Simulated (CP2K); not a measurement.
CaC2:

```
CELL_PARAMETERS angstrom
4.21148 0.00000 0.00000
0.65784 4.15978 0.00000
-2.43466 -2.07989 2.73551
ATOMIC_POSITIONS crystal
Ca 0.00000 0.00000 0.00000
C 0.40211 0.40211 0.00000
C 0.59789 0.59789 0.00000
```

The cell comes from a database or a generator and needn't be the stable form of this composition.

Base run:

- Program: CP2K 2026.2
- Functional: TASK
- Potentials or basis: POTENTIAL_UZH Ca GTH-SCAN-q10, C GTH-SCAN-q4; TZVP-MOLOPT-SCAN-GTH basis
- Density cutoff: 9184 eV
- k mesh: 10 × 10 × 10
- Occupations: fermi-dirac, width 0.01 eV
- Spin: no spin polarisation

Its results: band gap on the k mesh 2.11 eV, indirect (least direct gap 3.17 eV); pressure 7.6 GPa; largest force 0.958 eV/Å.

Problem. The run is repeated on the same cell with these changes: functional from TASK to SCAN. What comes out?

Solution. Band gap on the k mesh 1.74 eV, indirect (least direct gap 2.79 eV); pressure -0.8 GPa; largest force 0.252 eV/Å.

Caveats: the basis of atomic orbitals isn't converged, which shifts pressures, moduli and gaps; the potentials were made for another functional, which shifts forces and pressure (some runs).

Wall time of the runs with 3 atoms in the input: TASK band structure, 84 s; SCAN band structure, 2.1 min. They ran on one thread of Arm Neoverse V2. Launch command: `OMP_NUM_THREADS=1 cp2k.psmp -i cac2_bands.inp -o cac2_bands.out`. Each time covers all that its run computed. The hosts were shared, so the times are rough.
